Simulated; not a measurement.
# How much do the gradients of Ti4AlN3 depend on the method?

Cell: a COD entry, its atoms then relaxed with PBE in this cell.

```cif
data_Ti4AlN3
_symmetry_space_group_name_H-M 'P6_3/mmc'
_symmetry_Int_Tables_number 194
_cell_length_a 2.9910
_cell_length_b 2.9910
_cell_length_c 23.3960
_cell_angle_alpha 90.000
_cell_angle_beta 90.000
_cell_angle_gamma 120.000
loop_
_atom_site_label
_atom_site_type_symbol
_atom_site_symmetry_multiplicity
_atom_site_Wyckoff_symbol
_atom_site_fract_x
_atom_site_fract_y
_atom_site_fract_z
Ti1 Ti 4 e 0.0000 0.0000 0.1544
Ti5 Ti 4 f 0.3333 0.6667 0.0539
Al Al 2 c 0.3333 0.6667 0.2500
N11 N 2 a 0.0000 0.0000 0.0000
N13 N 4 f 0.6667 0.3333 0.1057
```

One atom of each set is listed.

First run. The numbers come from a DFT calculation (PBE, plane waves and PAW, scalar-relativistic, 420 eV cutoff, Γ-centred 14×14×2 k-points, Fermi–Dirac smearing 0.05 eV).

| site | V_zz (10²¹ V/m²) | η |
| --- | --- | --- |
| Ti1 | 1.41 | 0.00 |
| Ti5 | -0.48 | 0.00 |
| Al | -4.20 | 0.00 |
| N11 | -0.31 | 0.00 |
| N13 | 0.14 | 0.00 |

Second run. The same atoms and settings, except that the functional is LDA.

Q: Given the first result, estimate the second.

A: 

```
site   V_zz     η  change of V_zz
 Ti1   1.47  0.00           +0.06
 Ti5  -0.49  0.00           -0.01
  Al  -4.29  0.00           -0.09
 N11  -0.33  0.00           -0.02
 N13   0.15  0.00           +0.01
```

The largest change of V_zz is on Al, from -4.20 to -4.29. In per cent, |V_zz| changes by +2 on Al (all sites that start above 2).

With no gap above 0.1 eV, as in a metal, the gradients converge slowly in k; expect changes of a tenth or more on a denser mesh.
For the second run: At this cell the LDA pressure is -11 GPa, so with LDA the cell would shrink if it were relaxed. The largest force is 0.5 eV/Å, so the atoms aren't at the calculated equilibrium and relaxing them would move these values.

Timing: of two timed runs behind this (inputs of 16 atoms), the shorter took 14 s of wall time and the longer 70 s, on 4 threads of Intel Xeon Platinum 8259CL (Skylake/Cascade Lake). Launch command: `dft run input.yaml --threads 4 --pin off --max-ram 8192MiB --backend cpu --events-out ev --progress --plain --runs-dir out`. The hosts were shared, so the times are rough. The program was a development build.
